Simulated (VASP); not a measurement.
# MgSe (F-43m) in VASP: notebook

Runs on MgSe. Level: PBEsol. Tasks: single point.

Program: VASP 6.6.1. These are calculated values, not measurements. Logs are shortened: lines on timing, memory, paths and dates and some standing lists are left out, and cuts for length are marked.

## (1) The cell of the first run

The structure is cubic, space group F-43m (No. 216). The conventional cell has a = 5.913 Å, b = 5.913 Å, c = 5.913 Å, α = 90.00°, β = 90.00°, γ = 90.00°. Mg (site symmetry -43m) has 4 Se at 2.56 Å as nearest neighbours. Se (site symmetry -43m) has 4 Mg at 2.56 Å as nearest neighbours.

The cell comes from a database or a generator and needn't be the stable form of this composition.

## (2) Single point, PBEsol (strained and moved within the space group)

Contents of INCAR:

```
SYSTEM = MgSe
PREC = Accurate
ENCUT = 520
EDIFF = 1E-6
ISMEAR = 0
SIGMA = 0.02
LREAL = .FALSE.
LASPH = .TRUE.
NELM = 60
ALGO = Normal
ISIF = 2
LWAVE = .FALSE.
LCHARG = .FALSE.
GGA = PS
NBANDS = 11
```

Contents of KPOINTS:

```
Automatic mesh
0
G
  8 8 8
  0 0 0
```

Contents of POSCAR:

```
MgSe
1.0
    0.0000000000      2.9562503729      2.9562503729
    2.9562503729      0.0000000000      2.9562503729
    2.9562503729      2.9562503729      0.0000000000
Mg Se
1 1
Direct
    0.0000000000      0.0000000000      0.0000000000
    0.2500000000      0.2500000000      0.2500000000
```

Potentials or basis: VASP PAW PBE potentials, release 64 (Mg, Se).

Command:

```bash
$ cat potpaw_PBE.64/Mg/POTCAR potpaw_PBE.64/Se/POTCAR > POTCAR
$ mpirun -np 1 vasp_std > vasp.out
```

OUTCAR:

```text
SYSTEM = MgSe
   PREC = Accurate
   ENCUT = 520
   EDIFF = 1E-6
   ISMEAR = 0
   LREAL = .FALSE.
   LASPH = .TRUE.
   NELM = 60
   ISIF = 2
   GGA = PS

 ion  position               nearest neighbor table
   1  0.000  0.000  0.000-   2 2.56   2 2.56   2 2.56   2 2.56
   2  0.250  0.250  0.250-   1 2.56   1 2.56   1 2.56   1 2.56

  LATTYP: Found a face centered cubic cell.
 ALAT       =     5.9125007458

  Lattice vectors:

 A1 = (   0.0000000000,   2.9562503729,   2.9562503729)
 A2 = (   2.9562503729,   0.0000000000,   2.9562503729)
 A3 = (   2.9562503729,   2.9562503729,   0.0000000000)

Analysis of symmetry for initial positions (statically):
=====================================================================
 Subroutine PRICEL returns:
 Original cell was already a primitive cell.

 Routine SETGRP: Setting up the symmetry group for a
 face centered cubic supercell.

 Subroutine GETGRP returns: Found 24 space group operations
 (whereof 24 operations were pure point group operations)
 out of a pool of 48 trial point group operations.

The static configuration has the point symmetry T_d .

Analysis of symmetry for dynamics (positions and initial velocities):
=====================================================================
 Subroutine PRICEL returns:
 Original cell was already a primitive cell.

 Routine SETGRP: Setting up the symmetry group for a
 face centered cubic supercell.

 Subroutine GETGRP returns: Found 24 space group operations
 (whereof 24 operations were pure point group operations)
 out of a pool of 48 trial point group operations.

The dynamic configuration has the point symmetry T_d .

 Subroutine INISYM returns: Found 24 space group operations
 (whereof 24 operations are pure point group operations),
 and found     1 'primitive' translations

----------------------------------------------------------------------------------------

                                     Primitive cell

  volume of cell :      51.6718

  direct lattice vectors                    reciprocal lattice vectors
     0.000000000  2.956250373  2.956250373    -0.169133171  0.169133171  0.169133171
     2.956250373  0.000000000  2.956250373     0.169133171 -0.169133171  0.169133171
     2.956250373  2.956250373  0.000000000     0.169133171  0.169133171 -0.169133171

  length of vectors
     4.180769371  4.180769371  4.180769371     0.292947246  0.292947246  0.292947246

  position of ions in fractional coordinates (direct lattice)
     0.000000000  0.000000000  0.000000000
     0.250000000  0.250000000  0.250000000

  ion indices of the primitive-cell ions
   primitive index   ion index
                 1           1
                 2           2

----------------------------------------------------------------------------------------

 KPOINTS: Automatic mesh

Automatic generation of k-mesh.
 Grid dimensions read from file:
 generate k-points for:    8    8    8

 Generating k-lattice:

  Cartesian coordinates                     Fractional coordinates (reciprocal lattice)
    -0.021141646  0.021141646  0.021141646     0.125000000  0.000000000  0.000000000
     0.021141646 -0.021141646  0.021141646     0.000000000  0.125000000  0.000000000
     0.021141646  0.021141646 -0.021141646     0.000000000  0.000000000  0.125000000

  Length of vectors
     0.036618406  0.036618406  0.036618406

  Shift w.r.t. Gamma in fractional coordinates (k-lattice)
     0.000000000  0.000000000  0.000000000

 Subroutine IBZKPT returns following result:
 ===========================================

 Found     29 irreducible k-points:

 Following reciprocal coordinates:
            Coordinates               Weight
  0.000000  0.000000  0.000000      1.000000
  0.125000  0.000000  0.000000      8.000000
  0.250000  0.000000  0.000000      8.000000
  0.375000  0.000000  0.000000      8.000000
  0.500000  0.000000  0.000000      4.000000
  0.125000  0.125000  0.000000      6.000000
[... 16 lines left out ...]
  0.500000  0.250000  0.125000     48.000000
 -0.375000  0.250000  0.125000     24.000000
 [... further k-points ...]
   k-points           NKPTS =     29   k-points in BZ     NKDIM =     29   number of bands    NBANDS=     11
   number of dos      NEDOS =    301   number of ions     NIONS =      2
   total plane-waves  NPLWV =  32768
   dimension x,y,z NGX =    32 NGY =   32 NGZ =   32
   dimension x,y,z NGXF=    64 NGYF=   64 NGZF=   64
   ions per type =               1   1
   NGX,Y,Z   is equivalent  to a cutoff of  12.72, 12.72, 12.72 a.u.
   NGXF,Y,Z  is equivalent  to a cutoff of  25.45, 25.45, 25.45 a.u.
 SYSTEM =  MgSe
   PREC   = accura    normal or accurate (medium, high low for compatibility)
   ISTART =      0    job   : 0-new  1-cont  2-samecut
   ICHARG =      2    charge: 1-file 2-atom 10-const
   ISPIN  =      1    spin polarized calculation?
   LNONCOLLINEAR =      F non collinear calculations
   LSORBIT =      F    spin-orbit coupling
   LASPH  =      T    aspherical Exc in radial PAW
   ENCUT  =  520.0 eV  38.22 Ry    6.18 a.u.   7.77  7.77  7.77*2*pi/ulx,y,z
   NELM   =     60;   NELMIN=  2; NELMDL= -5     # of ELM steps
   EDIFF  = 0.1E-05   stopping-criterion for ELM
   LREAL  =      F    real-space projection
   EDIFFG = 0.1E-04   stopping-criterion for IOM
   NSW    =      0    number of steps for IOM
   IBRION =     -1    ionic relax: 0-MD 1-quasi-New 2-CG
   NFREE  =      0    steps in history (QN), initial steepest desc. (CG)
   ISIF   =      2    stress and relaxation
   ISYM   =      2    0-nonsym 1-usesym 2-fastsym
   POTIM  = 0.5000    time-step for ionic-motion
   TEBEG  =    0.0;   TEEND  =   0.0 temperature during run
   PSTRESS=    0.0 pullay stress
   NELECT =       8.0000    total number of electrons
   NUPDOWN=      -1.0000    fix difference up-down
   EMIN   =  10.00;   EMAX   =-10.00  energy-range for DOS
   EFERMI =   0.00;   METHOD = LEGACY
   ISMEAR =     0;   SIGMA  =   0.02  broadening in eV -4-tet -1-fermi 0-gaus
   EFERMI_NEDOS =   21; number of points for ismear=-14 and -15
   IALGO  =     38    algorithm
   IMIX   =      4    mixing-type and parameters
     AMIX     =   0.40;   BMIX     =  1.00
     AMIX_MAG =   1.60;   BMIX_MAG =  1.00
  volume/ion in A,a.u.               =      25.84       174.35
  Fermi-wavevector in a.u.,A,eV,Ry     =   0.879064  1.661189 10.513940  0.772753
  Thomas-Fermi vector in A             =   1.999236
   LORBIT       =      0    0 simple, 1 ext, 2 COOP (PROOUT), +10 PAW based schemes
   GGA     = PS    functional components
   LHFCALC =     F    Hartree Fock is set to
   AEXX    =    0.0000 exact exchange contribution
   IVDW    =     0    specifies the selected vdW correction
   LEPSILON=     F    determine dielectric tensor
   LRPA    =     F    only Hartree local field effects (RPA)
 non-spin polarized calculation
 Gauss-broadening in eV      SIGMA  =   0.02
  energy-cutoff  :      520.00
  volume of cell :       51.67
 maximum number of plane-waves:      1411
   NGX = 15   NGY = 15   NGZ = 15

 number of electron       7.9999999 magnetization

 Free energy of the ion-electron system (eV)
  ---------------------------------------------------
  ext. energy  EPLUGINS =         0.00000000
  ---------------------------------------------------
  free energy    TOTEN  =        -8.00463526 eV

  energy without entropy =       -8.00463526  energy(sigma->0) =       -8.00463526

 E-fermi :   0.8174     XC(G=0):  -8.4201

 val. band max:        0.6828360592   @ k =   0.0000   0.0000   0.0000
 cond. band min:       3.2576894109   @ k =   0.0000   0.0000   0.0000
 fundamental gap:      2.5748533517
 Fermi energy:         0.8173651321

 k-point     1 :       0.0000    0.0000    0.0000
  band No.  band energies     occupation
      1     -10.9973      2.00000
      2       0.6828      2.00000
      3       0.6828      2.00000
      4       0.6828      2.00000
      5       3.2577      0.00000
      6       7.7833      0.00000
      7       7.7833      0.00000
      8       7.7833      0.00000
      9      10.9728      0.00000
     10      10.9728      0.00000
     11      12.3370      0.00000

 k-point     2 :       0.1250    0.0000    0.0000
  band No.  band energies     occupation
      1     -10.9213      2.00000
      2      -0.1205      2.00000
      3       0.6208      2.00000
      4       0.6208      2.00000
      5       4.0186      0.00000
      6       7.6151      0.00000
      7       7.9613      0.00000
      8       7.9613      0.00000
      9      10.4038      0.00000
     10      10.4038      0.00000
     11      12.2673      0.00000

 k-point     3 :       0.2500    0.0000    0.0000
  band No.  band energies     occupation
      1     -10.7256      2.00000
      2      -1.3549      2.00000
      3       0.4821      2.00000
      4       0.4821      2.00000
      5       4.8235      0.00000
      6       7.8281      0.00000
      7       8.0332      0.00000
      8       8.0332      0.00000
      9      10.3867      0.00000
     10      10.3867      0.00000
     11      11.4545      0.00000

 k-point     4 :       0.3750    0.0000    0.0000
  band No.  band energies     occupation
      1     -10.5094      2.00000
      2      -2.2804      2.00000
      3       0.3564      2.00000
      4       0.3564      2.00000
      5       4.9149      0.00000
      6       7.7202      0.00000
      7       7.7202      0.00000
      8       8.5413      0.00000
      9      11.5076      0.00000
     10      11.6601      0.00000
     11      11.6601      0.00000
[... 239 lines left out ...]
 k-point    22 :       0.3750    0.2500    0.1250
  band No.  band energies     occupation
      1     -10.5746      2.00000
      2      -1.5728      2.00000
      3      -0.2616      2.00000
      4       0.2503      2.00000
      5       5.7330      0.00000
      6       6.7587      0.00000
      7       7.5664      0.00000
      8       9.0924      0.00000
      9       9.7342      0.00000
     10      12.3123      0.00000
     11      13.9085      0.00000

 k-point    23 :       0.5000    0.2500    0.1250
  band No.  band energies     occupation
      1     -10.3956      2.00000
      2      -2.0715      2.00000
      3      -0.6406      2.00000
      4       0.0551      2.00000
      5       5.9928      0.00000
      6       6.6870      0.00000
      7       7.9032      0.00000
      8       9.0324      0.00000
      9      10.8008      0.00000
     10      12.9039      0.00000
     11      13.8427      0.00000

 k-point    24 :      -0.3750    0.2500    0.1250
  band No.  band energies     occupation
      1     -10.3168      2.00000
      2      -2.2826      2.00000
      3      -0.7544      2.00000
      4      -0.0476      2.00000
      5       6.0569      0.00000
      6       6.4325      0.00000
      7       8.7794      0.00000
      8       8.9904      0.00000
      9      10.9466      0.00000
     10      12.5604      0.00000
     11      14.1547      0.00000

 [... further k-points ...]
[... 5 lines left out ...]
  --------------------------------------------------------------------------------------
  -------------------------------------------------------------------------------------
  Total        0.1969052      0.1969052      0.1969052     -0.0000000     -0.0000000     -0.0000000
  in kB        6.1054013      6.1054013      6.1054013     -0.0000000     -0.0000000     -0.0000000
  external PRESSURE =       6.1054013 kB  Pullay stress =       0.0000000 kB

 VOLUME and BASIS-vectors are now :
 -----------------------------------------------------------------------------
  energy-cutoff  :      520.00
  volume of cell :       51.67
      direct lattice vectors                 reciprocal lattice vectors
     0.000000000  2.956250373  2.956250373    -0.169133171  0.169133171  0.169133171
     2.956250373  0.000000000  2.956250373     0.169133171 -0.169133171  0.169133171
     2.956250373  2.956250373  0.000000000     0.169133171  0.169133171 -0.169133171

 POSITION                                       TOTAL-FORCE (eV/Angst)
 -----------------------------------------------------------------------------------
      0.00000      0.00000      0.00000        -0.000000     -0.000000      0.000000
      1.47813      1.47813      1.47813         0.000000      0.000000      0.000000
 -----------------------------------------------------------------------------------
    total drift:                               -0.000000     -0.000000     -0.000000

  FREE ENERGIE OF THE ION-ELECTRON SYSTEM (eV)
  ---------------------------------------------------
  free  energy   TOTEN  =        -8.0046352555 eV

  energy  without entropy=       -8.0046352555  energy(sigma->0) =       -8.00463526
```

Wall time 6.6 s (1 thread of Intel Xeon 6975P-C (Granite Rapids), shared host); peak memory 0.17 GiB.

What came out:

| Item | Value |
| --- | --- |
| Free energy | -8.0046 eV |
| Pressure | 0.6 GPa |
| Band gap on the k mesh | 2.57 eV, direct |

Levels at points of the mesh, in eV from the valence-band top:
```
           k point  band 1  band 2  band 3  band 4  band 5  band 6  band 7  band 8
(0.00, 0.00, 0.00)  -11.68    0.00    0.00    0.00    2.57    7.10    7.10    7.10
(0.50, 0.00, 0.00)  -11.10   -3.31   -0.38   -0.38    4.18    6.88    6.88    8.08
(0.50, 0.50, 0.00)  -10.90   -3.01   -1.14   -1.14    3.27    4.83   10.75   11.29
```

Caveat: the PAW data sets were made with another functional, which shifts forces and pressure a little.

## (3) Single point, PBEsol (Se replaced by S, lengths x 0.966, strained and moved within the space group)

Contents of INCAR:

```
SYSTEM = MgS
PREC = Accurate
ENCUT = 520
EDIFF = 1E-6
ISMEAR = 0
SIGMA = 0.02
LREAL = .False.
LASPH = .True.
NELM = 80
ALGO = Normal
ISIF = 2
LWAVE = .False.
LCHARG = .False.
GGA = PS
NBANDS = 11
```

Contents of KPOINTS:

```
regular mesh
0
Gamma
  8 8 8
  0 0 0
```

Contents of POSCAR:

```
MgS
1.0
    0.0000000000      2.9802382849      2.9802382849
    2.9802382849      0.0000000000      2.9802382849
    2.9802382849      2.9802382849      0.0000000000
Mg S
1 1
Direct
    0.0000000000      0.0000000000      0.0000000000
    0.2500000000      0.2500000000      0.2500000000
```

Potentials or basis: VASP PAW PBE potentials, release 64 (Mg, S).

Command:

```bash
$ cat potpaw_PBE.64/Mg/POTCAR potpaw_PBE.64/S/POTCAR > POTCAR
$ mpirun -np 1 vasp_std > vasp.out
```

Run time: 6.4 s. Hardware: 1 thread of Intel Xeon 6975P-C (Granite Rapids), shared host; peak memory 0.17 GiB.

The run converged. Its results:

```yaml
Free_energy: -8.7283 eV
Pressure: -6.8 GPa
Band_gap_on_the_k_mesh: 2.60 eV, direct
```

Levels at points of the mesh, in eV from the valence-band top:
```
           k point  band 1  band 2  band 3  band 4  band 5  band 6  band 7  band 8  band 9
(0.00, 0.00, 0.00)  -10.81    0.00    0.00    0.00    2.60    7.47    7.47    7.47   10.44
(0.50, 0.00, 0.00)  -10.33   -2.70   -0.28   -0.28    4.44    7.30    7.30    7.69   11.62
(0.50, 0.50, 0.00)  -10.17   -2.45   -0.88   -0.88    3.80    5.29    9.68   10.94   10.94
```

Caveat: the PAW data sets were made with another functional, which shifts forces and pressure a little.
